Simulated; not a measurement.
The system is NiS.

```
Ni S
1.0
     3.42500    0.00000    0.00000
    -1.71250    2.96614    0.00000
     0.00000    0.00000    5.34000
Ni S
2 2
Direct
  0.00000 0.00000 0.50000
  0.00000 0.00000 0.00000
  0.66667 0.33333 0.75000
  0.33333 0.66667 0.25000
```

Base run:

```yaml
Program: an electronic-structure code
Functional: PBEsol
Potentials_or_basis: all-electron LAPW, scalar-relativistic
Cutoff: 245 eV
Density_cutoff: 979 eV
Basis_error_allowed: 0.002 eV/atom
k_mesh: 9 × 9 × 5
Occupations: fermi-dirac, width 0.05 eV
Spin: collinear spin, ferromagnetic start
Starting_moments: "[1.0, 1.0, 0.0, 0.0] μB"
```

Its results: pressure -8.4 GPa; net moment 0.00 μB per cell.

Problem. The run is repeated on the same cell with these changes: functional from PBEsol to LDA. What comes out?

Solution. Pressure -12.5 GPa; net moment 0.00 μB per cell.

LDA binds more tightly than PBEsol, so the same cell stands under less pressure.

Not every run made on this cell is shown here.

Cost: of two timed runs behind this (inputs of 4 atoms), the shorter took 6.7 s of wall time and the longer 13 s, on 4 threads of Intel Xeon 6975P-C (Granite Rapids) or Intel Xeon Platinum 8488C (Sapphire Rapids). Of these: LDA band structure, 13 s. The hosts were shared, and the program was a development build.
